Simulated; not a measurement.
YbAl3:

```xyz
4
Lattice="4.2921 0.0000 0.0000 0.0000 4.2921 0.0000 0.0000 0.0000 4.2921" Properties=species:S:1:pos:R:3 pbc="T T T"
Yb    0.0000    0.0000    0.0000
Al    2.1460    0.0000    2.1460
Al    2.1460    2.1460    0.0000
Al    0.0000    2.1460    2.1460
```

The cell comes from a database or a generator and needn't be the stable form of this composition.

- Program: an electronic-structure code
- Task: relaxation of cell and atoms
- Functional: BLYP
- Dispersion: D4
- Potentials or basis: built-in PAW
- Cutoff: 420 eV (not typed: the program's choice for these potentials)
- k mesh: 6 × 6 × 6
- Occupations: fermi-dirac, width 0.05 eV
- Spin: collinear spin, ferromagnetic start
- Starting moments: [1.0, 0.0, 0.0, 0.0] μB

At the start: volume 19.77 Å³/atom.

**Question.** Where does the relaxation end?

**Answer.** It ends after 5 steps and the volume is 18.34 Å³/atom (-7.2 %); space group Pm-3m (No. 221, to 0.05 Å); moment 0.00 μB per cell.

The path:
```csv
step,energy change (eV),largest force (eV/Å),volume (Å³)
1,0.0000,0.0000,79.07
2,-0.0734,0.0000,71.42
3,-0.0841,0.0000,73.64
4,-0.0844,0.0000,73.37
5,-0.0831,0.0000,73.37
```

Final structure:
```
Yb Al
1.0
     4.18646    0.00000    0.00000
     0.00000    4.18646    0.00000
     0.00000    0.00000    4.18646
Yb Al
1 3
Cartesian
  0.0000 0.0000 0.0000
  2.0932 0.0000 2.0932
  2.0932 2.0932 0.0000
  0.0000 2.0932 2.0932
```

Caveat: the plane-wave basis is chosen anew once the cell has moved, so the energies of steps on either side of that aren't comparable; without U or exact exchange the f levels are misplaced, which can close gaps and shift moments and volumes; pairwise dispersion overbinds metals, which lowers pressure and volume; the PAW data sets come from PBE, with cores solved anew for the run's functional, which leaves a small shift of forces and pressure; the starting moments weren't kept.

Timing: a run of the BLYP+D4 cell relaxation behind this (4 atoms in its input) took 27 s on one thread of Intel Xeon at 2.3 GHz, with a peak memory of 0.45 GiB. Launch command: `dft run input.yaml --threads 1 --pin off --max-ram 3584MiB --backend cpu --events-out ev --progress --plain --runs-dir out`. The host was shared, and the program was a development build.
